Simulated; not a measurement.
# YSi2Os2: from the listed structure to its properties

The task here is to estimate one member of a computed series from the others.

The COD entry's cell or inner coordinates are ideal or old and differ from later refinements, so a difference from it is no clean test against experiment.

Method: DFT PBEsol, scalar-relativistic, plane waves, PAW.

## The starting structure

It takes space group I4/mmm (No. 139, tetragonal). Conventional cell: a = 4.135 Å, b = 4.135 Å, c = 9.691 Å, α = 90.00°, β = 90.00°, γ = 90.00°. Around Y (site symmetry 4/mmm) lie 10 Si at 3.17 to 3.63 Å and 8 Os at 3.19 Å. Around Si (site symmetry 4mm) lie 4 Os at 2.40 Å and 1 Si at 2.42 Å and 4 Y at 3.17 Å. Os (site symmetry -4m2) is surrounded by 4 Si at 2.40 Å.

As a file:

```cif
data_structure
_symmetry_space_group_name_H-M 'P 1'
_symmetry_Int_Tables_number 1
_cell_length_a 5.6594
_cell_length_b 5.6594
_cell_length_c 5.6594
_cell_angle_alpha 137.141
_cell_angle_beta 137.141
_cell_angle_gamma 62.221
_cell_volume 82.86
loop_
_atom_site_label
_atom_site_type_symbol
_atom_site_fract_x
_atom_site_fract_y
_atom_site_fract_z
_atom_site_occupancy
Y1 Y 0.00000 0.00000 0.00000 1
Si1 Si 0.37500 0.37500 0.00000 1
Si2 Si 0.62500 0.62500 0.00000 1
Os1 Os 0.75000 0.25000 0.50000 1
Os2 Os 0.25000 0.75000 0.50000 1
```

The structure comes from the Crystallography Open Database.

Set-up of the first run:

(A quick probe on a coarse mesh, which set the mesh and smearing, is not shown.)

Contents of input.yaml:

```yaml
crystal:
  lattice:
    - [-2.0677, 2.0677, 4.8454]
    - [2.0677, -2.0677, 4.8454]
    - [2.0677, 2.0677, -4.8454]
  atoms:
    - { symbol: "Y", position: [0.0, 0.0, 0.0] }
    - { symbol: Si, position: [0.375, 0.375, 0.0] }
    - { symbol: Si, position: [0.625, 0.625, 0.0] }
    - { symbol: Os, position: [0.75, 0.25, 0.5] }
    - { symbol: Os, position: [0.25, 0.75, 0.5] }
basis:
  ecutwfc: 420
kpoints:
  mp_grid: { grid: [12, 12, 12] }
hamiltonian:
  xc: pbesol
scf:
  occupations: { method: gaussian, width: 0.1 }
output:
  forces: true
  stress: true
  eigenvalues: true
relax:
  adjacent_minimum: "off"
  f_tol: 0.005
  max_steps: 80
  cell: { stress_tol: 0.05 }
```

Run with:

```console
> dft run input.yaml --threads 1 --pin off --max-ram 2560MiB --backend cpu --events-out ev --progress --plain --runs-dir out
```

Steps of the session up to this table: Full relaxation; Static run: bands, density of states and charges; Point at V/V0 = 0.97; The cell scaled to 1.03 of its volume; Volume × 0.94; The cell scaled to 1.06 of its volume.

One of the session's tables, all rows but one given; the rest of the session is left out.

It belongs to the step «Fit of the equation of state». 

| volume (Å³/atom) | energy above the lowest point (meV/atom) | pressure (GPa) |
| --- | --- | --- |
| 15.430 | 37.4 | 12.87 |
| 15.922 | 8.9 | 5.88 |
| 16.415 | 0.0 | -0.01 |
| 16.907 | ? | ? |
| 17.400 | 29.6 | -9.08 |

Q: Estimate the row for volume (Å³/atom) = 16.907 from the others.

Worked estimate for «energy above the lowest point (meV/atom)». A straight line through the neighbours (16.415, 0.0) and (17.400, 29.6) gives 0.0 + (29.6 − 0.0) × (16.907 − 16.415) / (17.400 − 16.415) = 14.8; a parabola fitted to 3 rows on both sides gives 6.9.

**Answer.** energy above the lowest point (meV/atom): 7.8; pressure (GPa): -4.98. In «energy above the lowest point (meV/atom)» the line misses by +7.0 and the parabola by -0.9.

Limits of these values: The start is a reported cell, which holds thermal expansion that this zero-temperature run lacks.

Wall-clock times with 5 atoms in the input, where recorded: PBEsol single point (2 runs), 3.7 s to 2.2 min each; PBEsol fixed-volume relaxation (4 runs), 81 to 92 s each; PBEsol cell relaxation, 97 s. They ran on one thread of Arm Neoverse V2. This isn't a like-for-like benchmark. The hosts were shared, so the times are rough. The program was a development build.
